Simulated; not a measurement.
# GeS (Cmcm): further runs, part 2 of 2

Earlier steps stand in the parts before.

## (10) Born charges and dielectric tensor, PBE

Input file input.yaml:

```yaml
crystal:
  lattice:
    - [1.9341189539, -5.5289978241, 0.0]
    - [1.9341189539, 5.5289978241, 0.0]
    - [0.0, 0.0, 3.86175071]
  atoms:
    - { symbol: Ge, position: [0.13830015, 0.86169985, 0.25] }
    - { symbol: Ge, position: [0.86169985, 0.13830015, 0.75] }
    - { symbol: S, position: [0.35090328, 0.64909672, 0.25] }
    - { symbol: S, position: [0.64909672, 0.35090328, 0.75] }
hamiltonian:
  xc: pbe
  pseudopotentials: { kind: paw }
kpoints:
  mp_grid: { grid: [6, 6, 6] }
scf:
  occupations: { method: fixed }
output:
  eigenvalues: true
dielectric:
  method: response
```

Potentials or basis: built-in PAW.

On the command line:

```console
$ dft run input.yaml --threads 2 --pin off --max-ram 5632MiB --backend cpu --events-out ev --progress --plain --runs-dir out
```

The log of the run:

```text
Warning: RAYON_NUM_THREADS=2 ignored (pool sized by the plan → 2); use --threads N
Engine: dft, x86_64-unknown-linux-gnu
Pseudopotentials: kind: paw
Pseudopotential: Ge, paw, valence charge 14, recommended cutoff 420 eV (normal), Ge.paw
Pseudopotential: S, paw, valence charge 6, recommended cutoff 420 eV (normal), S.paw
Functional definition: PBE
  parameter kappa = 0.804
  parameter beta = 0.06672455060314922
  exchange = pbe_x(kappa = kappa, mu = beta*pi^2/3)
  correlation = pbe_c(beta = beta)
Crystal: 4 atoms, lattice volume = 82.593 Å³
Basis set: ecut = 420 eV, 1637 PW (Γ), exchange–correlation on 80×80×60 points (8 copies of the dense FFT grid, shifted against one another)
Bands: 24, of which v1, the nominal top of the filled ones, is band 20 counted from 1 (19 counted from 0)
Symmetry: 8 space group operations
k-points: 112 of 216 (irreducible under 1 space group operation, time reversal used)
Non-local potential: Ge, projectors of the file, l = 0: 2, l = 1: 2, l = 2: 3, l = 3: 1
Non-local potential: S, projectors of the file, l = 0: 2, l = 1: 2, l = 2: 2
PAW form: soft (Blöchl's): semilocal exchange-correlation on the pseudo side does not see the compensation charge
PAW one-centre angular grid: Ge, 590 points (default); XC on 64 Gauss nodes
PAW one-centre angular grid: S, 110 points (default); XC on 64 Gauss nodes
Initial density: superposition of atomic densities (neutral atoms: chi_scale 0, normalization atom), corrected by the library's trained network
Initial wavefunctions: pseudopotential atomic-orbital guess
Functional: x = pbe(κ = 0.804, μ = 0.2195149727645171), c = pbe(β = 0.06672455060314922)
SCF iter   1: F=—  HF=-10394.969358 eV  |F-HF|=—  |Δ(HF+E_count)|=         —  Δρ=1.97e-3  dr2=6.27e-3  ethr=1.77e-3  ⟨swp⟩=4.6  Hψ=10341  notcnv=0  defer=183
preconditioner: auto → Resta (q_TF=auto, 2.418 Å⁻¹)  ε∞=3.0  [insulator: Δε(μ)=0.524 eV  Ē_g=18.199 eV  n_scr=26 (ndim 8)  ℏωp=25.8 eV  f_vac=0.000  ε∞_Penn≈3.0]
SCF iter   2: F=—  HF=-10394.967361 eV  |F-HF|=—  |Δ(HF+E_count)|=   2.00e-3  Δρ=9.36e-4  dr2=7.24e-4  ethr=1.57e-5  ⟨swp⟩=2.4  Hψ=5684  notcnv=0  defer=224
SCF iter   3: F=—  HF=-10394.967558 eV  |F-HF|=—  |Δ(HF+E_count)|=   1.97e-4  Δρ=3.46e-4  dr2=7.68e-5  ethr=1.81e-6  ⟨swp⟩=2.0  Hψ=5152  notcnv=0  defer=224
SCF iter   4: F=—  HF=-10394.967595 eV  |F-HF|=—  |Δ(HF+E_count)|=   3.69e-5  Δρ=1.67e-4  dr2=2.21e-5  ethr=1.92e-7  ⟨swp⟩=2.0  Hψ=4686  notcnv=0  defer=6
SCF iter   5: F=—  HF=-10394.967618 eV  |F-HF|=—  |Δ(HF+E_count)|=   2.25e-5  Δρ=3.70e-5  dr2=1.50e-6  ethr=5.53e-8  ⟨swp⟩=2.0  Hψ=3788  notcnv=0
SCF iter   6: F=—  HF=-10394.967619 eV  |F-HF|=—  |Δ(HF+E_count)|=   1.35e-6  Δρ=1.27e-5  dr2=1.20e-7  ethr=3.75e-9  ⟨swp⟩=2.0  Hψ=3710  notcnv=0
SCF iter   7: F=—  HF=-10394.967619 eV  |F-HF|=—  |Δ(HF+E_count)|=   1.24e-7  Δρ=1.88e-6  dr2=3.18e-9  ethr=3.01e-10  ⟨swp⟩=2.0  Hψ=4928  notcnv=0
SCF iter   8: F=-10394.967619 eV  HF=-10394.967619 eV  |F-HF|=8.00e-11  |Δ(HF+E_count)|=   2.29e-9  Δρ=3.52e-7  dr2=8.29e-11  ethr=1.00e-12  ⟨swp⟩=2.6  Hψ=10432  notcnv=0
SCF 1 converged in 8 iterations: F = -10394.967619 eV  dr2 = 8.29e-11
NSCF: frozen V_eff on 7 k-points
DFPT response loops at Γ: preconditioner auto → Resta (q_TF=auto, 2.418 Å⁻¹)  ε∞=10.9 (no band partly filled); β = 1.00, the filter's whole step (`scf.mixing.beta` (0.50) is not read by the response loops at its default; to damp them type it under 1.00, their step now; it binds the ground state too); Broyden in place of MSR1
── the response to a field inside a basis, on 12×12×12 k-points: an SCF that follows is theirs, and a resumed run solves both again ──
Bands: 21, of which v1, the nominal top of the filled ones, is band 20 counted from 1 (19 counted from 0)
k-points: 252 of 1728
Initial density: handed on by an earlier stage of this run
Initial wavefunctions: pseudopotential atomic-orbital guess (no wavefunctions were taken with the density)
Eigensolver: Dense (252 Hₖ)
SCF iter   1: F=—  HF=-10394.958032 eV  |F-HF|=—  |Δ(HF+E_count)|=         —  Δρ=2.02e-4  dr2=4.16e-5  ethr=1.00e-1
preconditioner: auto → Resta (q_TF=auto, 2.418 Å⁻¹)  ε∞=3.3  [insulator: Δε(μ)=0.605 eV  Ē_g=17.149 eV  n_scr=26 (ndim 8)  ℏωp=25.8 eV  f_vac=0.000  ε∞_Penn≈3.3]
SCF iter   2: F=—  HF=-10394.958027 eV  |F-HF|=—  |Δ(HF+E_count)|=   5.85e-6  Δρ=1.12e-4  dr2=6.12e-6  ethr=1.04e-7
SCF iter   3: F=—  HF=-10394.958028 eV  |F-HF|=—  |Δ(HF+E_count)|=   1.61e-6  Δρ=3.23e-5  dr2=4.15e-7  ethr=1.53e-8
SCF iter   4: F=-10394.958028 eV  HF=-10394.958028 eV  |F-HF|=6.35e-8  |Δ(HF+E_count)|=   1.39e-7  Δρ=8.16e-6  dr2=4.62e-8  ethr=1.04e-9
SCF 1 converged in 4 iterations: F = -10394.958028 eV  dr2 = 4.62e-8
DFPT response loops at Γ: preconditioner auto → Resta (q_TF=auto, 2.418 Å⁻¹)  ε∞=10.0 (no band partly filled); β = 1.00, the filter's whole step (`scf.mixing.beta` (0.50) is not read by the response loops at its default; to damp them type it under 1.00, their step now; it binds the ground state too); Broyden in place of MSR1
SCF converged after 8 iterations
Free energy (F): -10394.967619 eV
Harris-Foulkes:  -10394.967619 eV  (|F-HF|=8.00e-11)
Internal energy: -10394.967619 eV  (E = F + TS)
E sigma→0 (E₀):  -10394.967619 eV
Fermi energy:    7.678977 eV
--- Per-component energies (eV) ---
  E_band       = -302.353964
  E_kinetic    = 431.610611
  E_local      = -5166.183877  (includes V_loc(G=0)·N_el)
  E_nonlocal   = 884.690956
  E_hartree    = 2232.851154
  E_xc         = -344.757647
  E_vxc        = -302.788987  (∫ρ·V_xc dr)
  E_paw        = -5229.324506  (= ΣΔE_a)
  E_vpaw       = -615.385376  (= ΣTr[D̂ρ^β])
  E_aug_tail   = 0.000650  (compensation charges beyond the density's cutoff)
  E_ewald      = -3203.854959
  E_smearing   = -0.000000  (= −TS)
  E_closure    = 0.000000  (closes the sum)
  Σ components = -10394.967619   (vs F -10394.967619, Δ=0.00e0)
--- Band table (eV; the first three rows and the last of 112) ---
  k-point 0: bands = ["-16.9902", "-16.9867", "-16.9858", "-16.9818", "-16.9375", "-16.9317", "-16.9268", "-16.9238", "-16.9199", "-16.9152", "-7.0402", "-4.6424", "0.3832", "1.9740", "2.6756", "3.6138", "3.8446", "5.2852", "5.7455", "7.0573", "11.2588", "11.9917", "12.4419", "12.7122"]
  k-point 1: bands = ["-16.9886", "-16.9865", "-16.9856", "-16.9831", "-16.9358", "-16.9310", "-16.9261", "-16.9239", "-16.9202", "-16.9168", "-6.8414", "-4.6416", "-0.1591", "1.8293", "2.3217", "4.0440", "4.0740", "5.4536", "6.2214", "6.7746", "10.8722", "11.1334", "11.4988", "12.3696"]
  k-point 2: bands = ["-16.9879", "-16.9859", "-16.9854", "-16.9837", "-16.9318", "-16.9288", "-16.9248", "-16.9245", "-16.9211", "-16.9207", "-6.2795", "-4.8453", "-0.7581", "0.5927", "2.8806", "4.4375", "4.7149", "5.7696", "6.4087", "7.0774", "9.3346", "9.3989", "10.2906", "10.5016"]
  k-point 111: bands = ["-16.9877", "-16.9877", "-16.9832", "-16.9832", "-16.9319", "-16.9319", "-16.9229", "-16.9229", "-16.9206", "-16.9206", "-5.4107", "-5.4107", "-1.0452", "-1.0452", "5.3423", "5.3423", "5.4110", "5.4110", "6.8064", "6.8064", "9.6494", "9.6494", "9.6702", "9.6702"]
--- Dielectric response (ions clamped): 3 representative field directions + reference, inside a basis on a mesh of 1728 k-points (Σ response iterations 18) ---
  ε∞ (high-frequency dielectric tensor):
       24.635159    -0.000000     0.000000
       -0.000000     9.364788     0.000000
        0.000000     0.000000    25.277526
  Born effective charges Z* (e; rows j = field, columns β = displacement):
    site 0:
         5.55502   -0.00000    0.00000
         0.00000    1.96808    0.00000
         0.00000   -0.00000    5.58634
    site 1:
         5.55502   -0.00000    0.00000
         0.00000    1.96808    0.00000
         0.00000   -0.00000    5.58634
    site 2:
        -5.55502    0.00000   -0.00000
        -0.00000   -1.96808   -0.00000
        -0.00000    0.00000   -5.58634
    site 3:
        -5.55502    0.00000   -0.00000
        -0.00000   -1.96808   -0.00000
        -0.00000    0.00000   -5.58634
  Z* charge neutrality: 1.188e-2 e pre-enforcement
  solved inside a basis spanned on kpoints, on 12×12×12 k-points, its susceptibility summed on 14×14×14: ε∞ is read to err by 1.4e-1, Z* by 5.2e-2 e (field_mesh: kpoints solves on kpoints); Z* is corrected for what the basis lacks
```

It took 2.2 min on 2 threads of Intel Xeon Platinum 8488C (Sapphire Rapids), shared host; peak memory 1.9 GiB.

Results:

| Quantity | Value |
| --- | --- |
| Free energy | -10394.9676 eV |
| Band gap on the k mesh | 0.51 eV, indirect (least direct gap 1.06 eV) |
| Electronic dielectric tensor (diagonal) | 24.64, 9.36, 25.28 |
| Born charges (mean of the diagonal) | Ge +4.37; S -4.37 e |

Levels at points of the mesh, in eV from the valence-band top:
| k point | band 16 | band 17 | band 18 | band 19 | band 20 | band 21 | band 22 | band 23 | band 24 |
| --- | --- | --- | --- | --- | --- | --- | --- | --- | --- |
| (0.00, 0.00, 0.00) | -4.07 | -3.83 | -2.39 | -1.93 | -0.62 | 3.58 | 4.31 | 4.76 | 5.03 |
| (0.00, 0.00, -0.50) | -3.90 | -2.16 | -2.16 | -0.60 | -0.60 | 1.31 | 1.31 | 1.55 | 1.55 |
| (0.00, -0.50, 0.00) | -3.12 | -2.28 | -2.09 | -0.85 | -0.55 | 1.47 | 1.59 | 1.74 | 2.04 |
| (0.00, -0.50, -0.50) | -6.02 | -4.16 | -4.16 | -2.17 | -2.17 | 3.18 | 3.18 | 5.27 | 5.27 |
| (-0.50, 0.00, 0.00) | -3.12 | -2.28 | -2.09 | -0.85 | -0.55 | 1.47 | 1.59 | 1.74 | 2.04 |
| (-0.50, 0.00, -0.50) | -6.02 | -4.16 | -4.16 | -2.17 | -2.17 | 3.18 | 3.18 | 5.27 | 5.27 |
| (-0.50, -0.50, 0.00) | -3.81 | -2.86 | -2.37 | -1.97 | -0.68 | 0.51 | 3.64 | 4.07 | 4.57 |
| (-0.50, -0.50, -0.50) | -2.34 | -2.27 | -2.27 | -0.87 | -0.87 | 1.97 | 1.97 | 1.99 | 1.99 |

Electronic dielectric tensor:
```
24.64  0.00  0.00
 0.00  9.36  0.00
 0.00  0.00 25.28
```

Born effective charge tensors (e):
atom 1, Ge
```
5.55 0.00 0.00
0.00 1.97 0.00
0.00 0.00 5.59
```
atom 2, Ge
```
5.55 0.00 0.00
0.00 1.97 0.00
0.00 0.00 5.59
```
atom 3, S
```
-5.55  0.00  0.00
 0.00 -1.97  0.00
 0.00  0.00 -5.59
```
atom 4, S
```
-5.55  0.00  0.00
 0.00 -1.97  0.00
 0.00  0.00 -5.59
```

Caveat: the gap is small at this level, which inflates the dielectric constant. A k mesh can miss the band edges.
